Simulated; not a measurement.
Crystal: KNi2S2.

```
CELL_PARAMETERS angstrom
-1.89550 1.89550 6.41450
1.89550 -1.89550 6.41450
1.89550 1.89550 -6.41450
ATOMIC_POSITIONS crystal
Ni 0.25000 0.75000 0.50000
Ni 0.75000 0.25000 0.50000
K 0.00000 0.00000 0.00000
S 0.64000 0.64000 0.00000
S 0.36000 0.36000 0.00000
```

```yaml
Program: an electronic-structure code
Task: relaxation of cell and atoms
Functional: PBEsol
Potentials_or_basis: built-in PAW
Cutoff: "420 eV (not typed: the program's choice for these potentials)"
k_mesh: 10 × 10 × 10
Occupations: fermi-dirac, width 0.05 eV
Spin: collinear spin, ferromagnetic start
Starting_moments: "[1.0, 1.0, 0.0, 0.0, 0.0] μB"
```

At the start: volume 18.44 Å³/atom.

Question: How do energy, volume and symmetry change on relaxing?

Answer: It ends after 8 steps and the volume is 17.18 Å³/atom (-6.8 %); space group I4/mmm (No. 139, to 0.05 Å); moment 0.00 μB per cell.

Step by step:
| step | energy change (eV) | largest force (eV/Å) | volume (Å³) |
| --- | --- | --- | --- |
| 1 | 0.0000 | 1.5630 | 92.19 |
| 2 | -0.2572 | 0.9109 | 90.16 |
| 3 | -0.3780 | 0.0248 | 85.99 |
| 4 | -0.4051 | 0.1147 | 86.03 |
| 5 | -0.4239 | 0.1138 | 85.52 |
| 6 | -0.4255 | 0.0037 | 85.95 |
| 7 | -0.4255 | 0.0005 | 85.88 |
| 8 | -0.4246 | 0.0003 | 85.88 |

Final structure:
```
CELL_PARAMETERS angstrom
-1.86977 1.86977 6.14128
1.86977 -1.86977 6.14128
1.86977 1.86977 -6.14128
ATOMIC_POSITIONS crystal
Ni 0.25000 0.75000 0.50000
Ni 0.75000 0.25000 0.50000
K 0.00000 0.00000 0.00000
S 0.65184 0.65184 0.00000
S 0.34816 0.34816 0.00000
```

Caveat: the plane-wave basis is chosen anew once the cell has moved, so the energies of steps on either side of that aren't comparable; the PAW data sets come from PBE, with cores solved anew for the run's functional, which leaves a small shift of forces and pressure; the starting moments weren't kept.

Run time: the PBEsol cell relaxation behind this (5 atoms in its input) took 3.6 min of wall time on 2 threads of Arm Neoverse V2, with a peak memory of 0.74 GiB. Launch command: `dft run input.yaml --threads 2 --pin off --max-ram 5632MiB --backend cpu --events-out ev --progress --plain --runs-dir out`. The host was shared, so the time is rough. The program was a development build.
